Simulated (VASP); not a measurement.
# NaF (Villiaumite) (Fm-3m) in VASP: a series of runs

One crystal, NaF (Villiaumite), is run at these levels: r2SCAN; tasks: single point.

Everything below comes from runs of VASP 6.6.1. Logs are shortened: lines on timing, memory, paths and dates and some standing lists are left out, and cuts for length are marked.

## 1. The structure

The structure is cubic, space group Fm-3m (No. 225). The conventional cell has a = 4.640 Å, b = 4.640 Å, c = 4.640 Å, α = 90.00°, β = 90.00°, γ = 90.00°. Around Na (site symmetry m-3m) lie 6 F at 2.32 Å. Around F (site symmetry m-3m) lie 6 Na at 2.32 Å.

## 2. Single point, r2SCAN

Input file INCAR:

```
PREC     = Accurate       # precision mode
ENCUT    = 450            # plane-wave cutoff, eV
EDIFF    = 1E-6           # SCF threshold, eV
ISMEAR   = 0              # smearing method
SIGMA    = 0.05           # smearing width, eV
LREAL    = F              # projectors in reciprocal space
LASPH    = F              # aspherical terms in the spheres
NELM     = 100            # most SCF steps
ALGO     = Normal         # electronic algorithm
ISIF     = 2              # what is computed and relaxed
LWAVE    = F              # write WAVECAR
LCHARG   = F              # write CHGCAR
METAGGA  = R2SCAN         # meta-GGA
LMIXTAU  = T            
ADDGRID  = F
```

Input file KPOINTS:

```
Automatic mesh
0
Gamma
  5 5 5
```

Input file POSCAR:

```
NaF
1.0
    0.0000000000      2.3200000000      2.3200000000
    2.3200000000      0.0000000000      2.3200000000
    2.3200000000      2.3200000000      0.0000000000
Na F
1 1
Direct
    0.0258840000     -0.0367460000      0.0017760000
    0.4822430000      0.5377660000      0.4799550000
```

Potentials or basis: VASP PAW PBE potentials, release 64 (Na_pv, F).

On the command line:

```
$ cat potpaw_PBE.64/Na_pv/POTCAR potpaw_PBE.64/F/POTCAR > POTCAR
$ mpirun -np 1 vasp_std > vasp.out
```

OUTCAR:

```text
PREC = Accurate
   ENCUT = 450
   EDIFF = 1E-6
   ISMEAR = 0
   LREAL = F
   LASPH = F
   NELM = 100
   ISIF = 2
   METAGGA = R2SCAN
     LASPH = .TRUE.)

 Found     63 irreducible k-points:

 Following reciprocal coordinates:
            Coordinates               Weight
  0.000000  0.000000  0.000000      1.000000
  0.200000  0.000000  0.000000      2.000000
  0.000000  0.200000  0.000000      2.000000
  0.000000  0.000000  0.200000      2.000000
  0.200000  0.200000  0.200000      2.000000
  0.400000  0.000000  0.000000      2.000000
   k-points           NKPTS =     63   k-points in BZ     NKDIM =     63   number of bands    NBANDS=     11
   number of dos      NEDOS =    301   number of ions     NIONS =      2
   total plane-waves  NPLWV =  13824
   dimension x,y,z NGX =    24 NGY =   24 NGZ =   24
   dimension x,y,z NGXF=    48 NGYF=   48 NGZF=   48
   ions per type =               1   1
   NGX,Y,Z   is equivalent  to a cutoff of  12.16, 12.16, 12.16 a.u.
   NGXF,Y,Z  is equivalent  to a cutoff of  24.32, 24.32, 24.32 a.u.
 SYSTEM =  unknown system
   PREC   = accura    normal or accurate (medium, high low for compatibility)
   ISTART =      0    job   : 0-new  1-cont  2-samecut
   ICHARG =      2    charge: 1-file 2-atom 10-const
   ISPIN  =      1    spin polarized calculation?
   LNONCOLLINEAR =      F non collinear calculations
   LSORBIT =      F    spin-orbit coupling
   LASPH  =      F    aspherical Exc in radial PAW
   ENCUT  =  450.0 eV  33.07 Ry    5.75 a.u.   5.67  5.67  5.67*2*pi/ulx,y,z
   NELM   =    100;   NELMIN=  2; NELMDL= -5     # of ELM steps
   EDIFF  = 0.1E-05   stopping-criterion for ELM
   LREAL  =      F    real-space projection
   EDIFFG = 0.1E-04   stopping-criterion for IOM
   NSW    =      0    number of steps for IOM
   IBRION =     -1    ionic relax: 0-MD 1-quasi-New 2-CG
   NFREE  =      0    steps in history (QN), initial steepest desc. (CG)
   ISIF   =      2    stress and relaxation
   ISYM   =      2    0-nonsym 1-usesym 2-fastsym
   POTIM  = 0.5000    time-step for ionic-motion
   TEBEG  =    0.0;   TEEND  =   0.0 temperature during run
   PSTRESS=    0.0 pullay stress
   NELECT =      14.0000    total number of electrons
   NUPDOWN=      -1.0000    fix difference up-down
   EMIN   =  10.00;   EMAX   =-10.00  energy-range for DOS
   EFERMI =   0.00;   METHOD = LEGACY
   ISMEAR =     0;   SIGMA  =   0.05  broadening in eV -4-tet -1-fermi 0-gaus
   EFERMI_NEDOS =   21; number of points for ismear=-14 and -15
   IALGO  =     38    algorithm
   IMIX   =      4    mixing-type and parameters
     AMIX     =   0.40;   BMIX     =  1.00
     AMIX_MAG =   1.60;   BMIX_MAG =  1.00
  volume/ion in A,a.u.               =      12.49        84.27
  Fermi-wavevector in a.u.,A,eV,Ry     =   1.349852  2.550851 24.791186  1.822101
  Thomas-Fermi vector in A             =   2.477405
   LORBIT       =      0    0 simple, 1 ext, 2 COOP (PROOUT), +10 PAW based schemes
   METAGGA = R2SCAN    functional components
   LHFCALC =     F    Hartree Fock is set to
   AEXX    =    0.0000 exact exchange contribution
   IVDW    =     0    specifies the selected vdW correction
   LEPSILON=     F    determine dielectric tensor
   LRPA    =     F    only Hartree local field effects (RPA)
 non-spin polarized calculation
 Gauss-broadening in eV      SIGMA  =   0.05
  energy-cutoff  :      450.00
  volume of cell :       24.97
 maximum number of plane-waves:       552
   NGX = 11   NGY = 11   NGZ = 11

 number of electron      13.9999988 magnetization

 Free energy of the ion-electron system (eV)
  ---------------------------------------------------
  ext. energy  EPLUGINS =         0.00000000
  ---------------------------------------------------
  free energy    TOTEN  =       -12.55352956 eV

  energy without entropy =      -12.55352956  energy(sigma->0) =      -12.55352956

 E-fermi :  -2.4850     XC(G=0):  -9.7398

 val. band max:       -2.7559952897   @ k =   0.0000   0.0000   0.0000
 cond. band min:       4.3838163724   @ k =   0.0000   0.0000   0.0000
 fundamental gap:      7.1398116621
 Fermi energy:        -2.4850451037

 k-point     1 :       0.0000    0.0000    0.0000
  band No.  band energies     occupation
      1     -23.0800      2.00000
      2     -22.2230      2.00000
      3     -22.2209      2.00000
      4     -22.1842      2.00000
      5      -2.7696      2.00000
      6      -2.7676      2.00000
      7      -2.7560      2.00000
      8       4.3838      0.00000
      9      17.0271      0.00000
     10      17.0960      0.00000
     11      17.2194      0.00000

 k-point     2 :       0.2000    0.0000    0.0000
  band No.  band energies     occupation
      1     -23.2381      2.00000
      2     -22.2337      2.00000
      3     -22.2249      2.00000
      4     -21.9772      2.00000
      5      -3.3785      2.00000
      6      -2.8565      2.00000
      7      -2.8403      2.00000
      8       5.6517      0.00000
      9      13.9648      0.00000
     10      17.5991      0.00000
     11      17.7634      0.00000

 k-point     3 :       0.0000    0.2000    0.0000
  band No.  band energies     occupation
      1     -23.2256      2.00000
      2     -22.2270      2.00000
      3     -22.2246      2.00000
      4     -21.9966      2.00000
      5      -3.3736      2.00000
      6      -2.8597      2.00000
      7      -2.8565      2.00000
      8       5.6600      0.00000
      9      14.0253      0.00000
     10      17.6506      0.00000
     11      17.7185      0.00000

 k-point     4 :       0.0000    0.0000    0.2000
  band No.  band energies     occupation
      1     -23.2434      2.00000
      2     -22.2350      2.00000
      3     -22.2266      2.00000
      4     -21.9688      2.00000
      5      -3.3799      2.00000
      6      -2.8537      2.00000
      7      -2.8362      2.00000
      8       5.6485      0.00000
      9      13.9411      0.00000
     10      17.6183      0.00000
     11      17.7423      0.00000

 k-point     5 :       0.2000    0.2000    0.2000
  band No.  band energies     occupation
      1     -23.2451      2.00000
      2     -22.2353      2.00000
      3     -22.2265      2.00000
      4     -21.9670      2.00000
      5      -3.3803      2.00000
      6      -2.8529      2.00000
      7      -2.8351      2.00000
      8       5.6477      0.00000
      9      13.9346      0.00000
     10      17.6280      0.00000
     11      17.7318      0.00000

 k-point     6 :       0.4000    0.0000    0.0000
  band No.  band energies     occupation
      1     -23.4164      2.00000
      2     -22.2393      2.00000
      3     -22.2315      2.00000
      4     -21.7265      2.00000
      5      -4.1657      2.00000
      6      -2.9939      2.00000
      7      -2.9747      2.00000
      8       8.1153      0.00000
      9      11.2689      0.00000
     10      18.2971      0.00000
     11      18.4929      0.00000

 [... further k-points ...]

------------------------ aborting loop because EDIFF is reached ----------------------------------------

  FORCE on cell =-STRESS in cart. coord.  units (eV):
  Direction    XX          YY          ZZ          XY          YZ          ZX
  --------------------------------------------------------------------------------------
  -------------------------------------------------------------------------------------
  Total       -0.4166166     -0.2413637     -0.5976437      0.0788395      0.0398453     -0.0391045
  in kB      -26.7271837    -15.4841921    -38.3406081      5.0577837      2.5561965     -2.5086705
  external PRESSURE =     -26.8506613 kB  Pullay stress =       0.0000000 kB

 VOLUME and BASIS-vectors are now :
 -----------------------------------------------------------------------------
  energy-cutoff  :      450.00
  volume of cell :       24.97
      direct lattice vectors                 reciprocal lattice vectors
     0.000000000  2.320000000  2.320000000    -0.215517241  0.215517241  0.215517241
     2.320000000  0.000000000  2.320000000     0.215517241 -0.215517241  0.215517241
     2.320000000  2.320000000  0.000000000     0.215517241  0.215517241 -0.215517241

 POSITION                                       TOTAL-FORCE (eV/Angst)
 -----------------------------------------------------------------------------------
      2.23887      0.06417      2.29480         0.280463     -0.388115      0.152316
      2.36111      2.23230      2.36642        -0.280463      0.388115     -0.152316
 -----------------------------------------------------------------------------------
    total drift:                               -0.017894     -0.004525     -0.001934

  FREE ENERGIE OF THE ION-ELECTRON SYSTEM (eV)
  ---------------------------------------------------
  free  energy   TOTEN  =       -12.5535295562 eV

  energy  without entropy=      -12.5535295562  energy(sigma->0) =      -12.55352956
```

stdout:

```text
POSCAR found type information on POSCAR NaF
 POSCAR found :  2 types and       2 ions
 scaLAPACK will be used
 -----------------------------------------------------------------------------
|                                                                             |
|                                                                             |
|     You enforced a specific xc type in the INCAR file but a different       |
|     I HOPE YOU KNOW WHAT YOU ARE DOING!                                     |
|                                                                             |
 -----------------------------------------------------------------------------

 LDA part: xc-table for (None), standard interpolation
 POSCAR, INCAR and KPOINTS ok, starting setup
 FFT: planning ... GRIDC
 FFT: planning ... GRID_SOFT
 FFT: planning ... GRID
 WAVECAR not read
 entering main loop
```

It took 41 s on 1 thread of Intel Xeon Platinum 8488C (Sapphire Rapids), shared host; peak memory 0.13 GiB.

These settings aren't checked as converged: the numbers below hold their error.

Results:

- Free energy: -12.5535 eV
- Largest force: 0.502 eV/Å
- Band gap on the k mesh: 7.14 eV, direct

Caveat: the k mesh is coarse (spacing up to 0.47 Å⁻¹), so the values aren't converged; the cutoff is under 1.25 times the usual one of these potentials, so pressure, stress and relaxed cells hold a basis-set (Pulay) error; the PAW data sets were made with another functional, which shifts forces and pressure a little.

## 3. Single point, r2SCAN

Input file INCAR:

```
PREC     = Normal         # precision mode
ENCUT    = 450            # plane-wave cutoff, eV
EDIFF    = 1E-4           # SCF threshold, eV
ISMEAR   = 0              # smearing method
SIGMA    = 0.05           # smearing width, eV
LREAL    = Auto         
LASPH    = T              # aspherical terms in the spheres
NELM     = 100            # most SCF steps
ALGO     = Normal         # electronic algorithm
ISIF     = 2              # what is computed and relaxed
LWAVE    = F              # write WAVECAR
LCHARG   = F              # write CHGCAR
METAGGA  = R2SCAN         # meta-GGA
LMIXTAU  = T            
ADDGRID  = F
```

KPOINTS is that of step 2.

Input file POSCAR:

```
NaF
1.0
    0.0000000000      2.3200000000      2.3200000000
    2.3200000000      0.0000000000      2.3200000000
    2.3200000000      2.3200000000      0.0000000000
Na F
1 1
Direct
    0.0000000000      0.0000000000      0.0000000000
    0.5000000000      0.5000000000      0.5000000000
```

Potentials or basis: VASP PAW PBE potentials, release 64 (Na_pv, F).

On the command line:

```
$ cat potpaw_PBE.64/Na_pv/POTCAR potpaw_PBE.64/F/POTCAR > POTCAR
$ mpirun -np 1 vasp_std > vasp.out
```

Wall time 12 s (1 thread of Intel Xeon Platinum 8488C (Sapphire Rapids), shared host); peak memory 0.11 GiB.

The run converged, but some of its settings lie outside the range that counts as converged, so its numbers aren't taken as properties of the crystal.

Results:

```yaml
Free_energy: -12.6086 eV
Band_gap_on_the_k_mesh: 7.15 eV, direct
```

Caveat: the k mesh is coarse (spacing up to 0.47 Å⁻¹), so the values aren't converged; the cutoff is under 1.25 times the usual one of these potentials, so pressure, stress and relaxed cells hold a basis-set (Pulay) error; the PAW data sets were made with another functional, which shifts forces and pressure a little.

## 4. Single point, r2SCAN

INCAR is that of step 3.

KPOINTS is that of step 3.

Input file POSCAR:

```
NaF
1.0
    0.0000000000      2.3200000000      2.3200000000
    2.3200000000      0.0000000000      2.3200000000
    2.3200000000      2.3200000000      0.0000000000
Na F
1 1
Direct
    0.0258840000     -0.0367460000      0.0017760000
    0.4822430000      0.5377660000      0.4799550000
```

On the command line:

```
$ cat potpaw_PBE.64/Na_pv/POTCAR potpaw_PBE.64/F/POTCAR > POTCAR
$ mpirun -np 1 vasp_std > vasp.out
```

Wall time 34 s (1 thread of Intel Xeon Platinum 8488C (Sapphire Rapids), shared host); peak memory 0.12 GiB.

These settings aren't checked as converged: the numbers below hold their error.

Results:

```
Free energy            : -12.5574 eV
Largest force          : 0.499 eV/Å
Band gap on the k mesh : 7.14 eV, direct
```

Caveat: the k mesh is coarse (spacing up to 0.47 Å⁻¹), so the values aren't converged; the cutoff is under 1.25 times the usual one of these potentials, so pressure, stress and relaxed cells hold a basis-set (Pulay) error; the PAW data sets were made with another functional, which shifts forces and pressure a little.

## 5. Single point, r2SCAN

Input file INCAR:

```
PREC     = Accurate       # precision mode
ENCUT    = 250            # plane-wave cutoff, eV
EDIFF    = 1E-6           # SCF threshold, eV
ISMEAR   = 0              # smearing method
SIGMA    = 0.05           # smearing width, eV
LREAL    = F              # projectors in reciprocal space
LASPH    = T              # aspherical terms in the spheres
NELM     = 100            # most SCF steps
ALGO     = Normal         # electronic algorithm
ISIF     = 2              # what is computed and relaxed
LWAVE    = F              # write WAVECAR
LCHARG   = F              # write CHGCAR
METAGGA  = R2SCAN         # meta-GGA
LMIXTAU  = T            
ADDGRID  = F
```

Input file KPOINTS:

```
Automatic mesh
0
Gamma
  7 7 7
```

Input file POSCAR:

```
NaF
1.0
    0.0000000000      2.3200000000      2.3200000000
    2.3200000000      0.0000000000      2.3200000000
    2.3200000000      2.3200000000      0.0000000000
Na F
1 1
Direct
    0.0000000000      0.0000000000      0.0000000000
    0.5000000000      0.5000000000      0.5000000000
```

On the command line:

```
$ cat potpaw_PBE.64/Na_pv/POTCAR potpaw_PBE.64/F/POTCAR > POTCAR
$ mpirun -np 1 vasp_std > vasp.out
```

It took 14 s on 1 thread of Intel Xeon Platinum 8488C (Sapphire Rapids), shared host; peak memory 0.11 GiB.

The run converged, but a check on its numbers failed (symmetry, net force, bounds or a known fault of this set-up), so they aren't taken as properties of the crystal.

Caveat: the cutoff lies under the usual one of these potentials, so the numbers hold a large basis-set error; the pressure on the cell as given is tens of GPa; the PAW data sets were made with another functional, which shifts forces and pressure a little.

## 6. For comparison

An earlier run on the cell as given: functional PBEsol; potentials or basis VASP PAW PBE potentials, release 64 (Na_pv, F); cutoff 520 eV; k mesh 10 × 10 × 10; occupations fermi-dirac, width 0.05 eV; no spin polarisation.

* Pressure: -0.3 GPa
* Band gap on the k mesh: 6.14 eV, direct
